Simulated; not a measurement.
An input for Ba₃Ta₂ZnO₉

```yaml
crystal:
  lattice:
    - [5.8522001143, 0.0, 0.0]
    - [-2.9261000571, 5.068153967, 0.0]
    - [0.0, 0.0, 7.185029]
  atoms:
    - { symbol: Ba, position: [0.3333333333, 0.6666666667, 0.662225] }
    - { symbol: Ba, position: [0.6666666667, 0.3333333333, 0.337775] }
    - { symbol: Ba, position: [0.0, 0.0, 0.0] }
    - { symbol: Ta, position: [0.3333333333, 0.6666666667, 0.17502] }
    - { symbol: Ta, position: [0.6666666667, 0.3333333333, 0.82498] }
    - { symbol: Zn, position: [0.0, 0.0, 0.5] }
    - { symbol: O, position: [0.172779, 0.827221, 0.322851] }
    - { symbol: O, position: [0.827221, 0.172779, 0.677149] }
    - { symbol: O, position: [0.172779, 0.345558, 0.322851] }
    - { symbol: O, position: [0.827221, 0.654442, 0.677149] }
    - { symbol: O, position: [0.654442, 0.827221, 0.322851] }
    - { symbol: O, position: [0.345558, 0.172779, 0.677149] }
    - { symbol: O, position: [0.5, 0.0, 0.0] }
    - { symbol: O, position: [0.0, 0.5, 0.0] }
    - { symbol: O, position: [0.5, 0.5, 0.0] }
kpoints:
  mp_grid: { grid: [5, 5, 3] }
scf:
  occupations: { method: fermi_dirac, width: 0.02 }
  max_iter: 1
hamiltonian:
  xc: pbe
  pseudopotentials: { kind: paw, frozen_core: stored }
output:
  forces: true
  stress: true
  populations: true
  efg:
    quadrupole_moments_barn: { Ba: 0.236, Ta: 3.17, Zn: 0.122, O: -0.02558 }
```

```sh
dft run input.yaml --threads 1 --pin off --max-ram 3072MiB --backend cpu --events-out ev --progress --plain --runs-dir out
```

(1) Does this calculation finish, and if not, why?

Results:

(1) The run did not converge. The input holds a cap of too few SCF iterations. The program says:

```
Error: did not converge after 1 iterations: dr2 = 6.63e-4 (threshold 1.00e-7), under the density mixer `msr1`, which `scf.mixing.algorithm: auto` chose by the deck's other keys (type `scf.mixing.algorithm: msr1` to keep it); raise `scf.max_iter`, which need not help a stalled SCF, or adjust the mixing (`scf.mixing`) or, under a smearing, its width (`scf.occupations.width`, in either direction: another width is another result) …
```

```
SCF iter   1: F=—  HF=-46159.054603 eV  |F-HF|=—  |Δ(HF+E_count)|=         —  Δρ=8.55e-4  dr2=6.63e-4  ethr=1.77e-3  ⟨swp⟩=10.8  Hψ=10854  notcnv=0
```

Against a sound input the change was `scf.max_iter`: not typed → 1.

With the sound settings the run converges and gives V_zz (10²¹ V/m²) Ba1 0.67 (η 0.00), Ba3 -1.09 (η 0.00), Ta 2.87 (η 0.00), Zn -0.36 (η 0.00), O7 2.17 (η 0.02), O13 2.60 (η 0.05); a site carries the number of its first atom in the input. Without spin–orbit coupling the gradients at and beside Ta can be off by some per cent, at some sites by more.

Of two timed runs behind this (inputs of 15 atoms; 1 unconverged or failed), the shorter lasted 3.9 s of wall time and the longer 9.4 s, on one thread of AMD EPYC 9R14 (Zen 4). The hosts were shared, and the program was a development build.
